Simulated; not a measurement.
# K2Sn2O3: O-17 NMR of the central transition

Cell: a computed structure from the Materials Project (it need not be an observed phase).

```cif
data_K2Sn2O3
_symmetry_space_group_name_H-M 'I2_13'
_symmetry_Int_Tables_number 199
_cell_length_a 8.3569
_cell_length_b 8.3569
_cell_length_c 8.3569
_cell_angle_alpha 90.000
_cell_angle_beta 90.000
_cell_angle_gamma 90.000
loop_
_atom_site_label
_atom_site_type_symbol
_atom_site_symmetry_multiplicity
_atom_site_Wyckoff_symbol
_atom_site_fract_x
_atom_site_fract_y
_atom_site_fract_z
K K 8 a 0.2403 0.7597 0.2597
Sn Sn 8 a 0.0043 0.0043 0.0043
O O 12 b 0.7500 0.4820 0.5000
```

One atom of each set is listed; the run and its k-mesh use a cell of 14 atoms with edges of 7.24, 7.24, 7.24 Å.

All values are calculated (DFT, r2SCAN, plane waves and PAW, scalar-relativistic, 500 eV cutoff, Γ-centred 4×4×4 k-points, Fermi–Dirac smearing 0.02 eV), not measured.

O-17 has I = 5/2 and Q = -25.58 mb (Pyykkö 2018); at 35.2 T its Larmor frequency is ν₀ = 203.3 MHz. Only the quadrupole interaction is simulated: positions count from each site's isotropic chemical shift, and J coupling is left out, as are shift anisotropy and dipolar coupling, which fast spinning averages.

Simulated pattern of one O site (fast magic-angle spinning, Gaussian broadening 0.07 kHz):

(offset (kHz), height): (-2.503, 0), (-2.404, 3), (-2.305, 6), (-2.206, 6), (-2.106, 6), (-2.007, 6), (-1.908, 6), (-1.809, 7), (-1.709, 7), (-1.610, 9), (-1.511, 76), (-1.412, 67), (-1.313, 49), (-1.213, 43), (-1.114, 41), (-1.015, 40), (-0.916, 40), (-0.816, 42), (-0.717, 44), (-0.618, 50), (-0.519, 61), (-0.420, 100), (-0.320, 66), (-0.221, 0)

(1) Which |C_Q| and η does the pattern imply?

Answers

(1) The pattern spans 2.08 kHz before broadening and its centre of gravity is at -0.967 kHz, which fixes P_Q; the places of the horns and steps fix η. That gives P_Q = 5.72 MHz, |C_Q| = 5.72 MHz and η = 0.01. The sign of C_Q can't be read from the pattern.

At O V_zz points along the line of its two bonds (within 3°).

Without spin–orbit coupling (the program notes it for Sn) the gradients can shift by some per cent, and by up to a factor of two, as the program warns.

Timing: the run behind this (14 atoms in its input) took 54 s of wall time on one thread of Arm Neoverse V2. Command: `dft run input.yaml --threads 1 --pin off --max-ram 2560MiB --backend cpu --events-out ev --progress --plain --runs-dir out`. The host was shared, and the program was a development build.
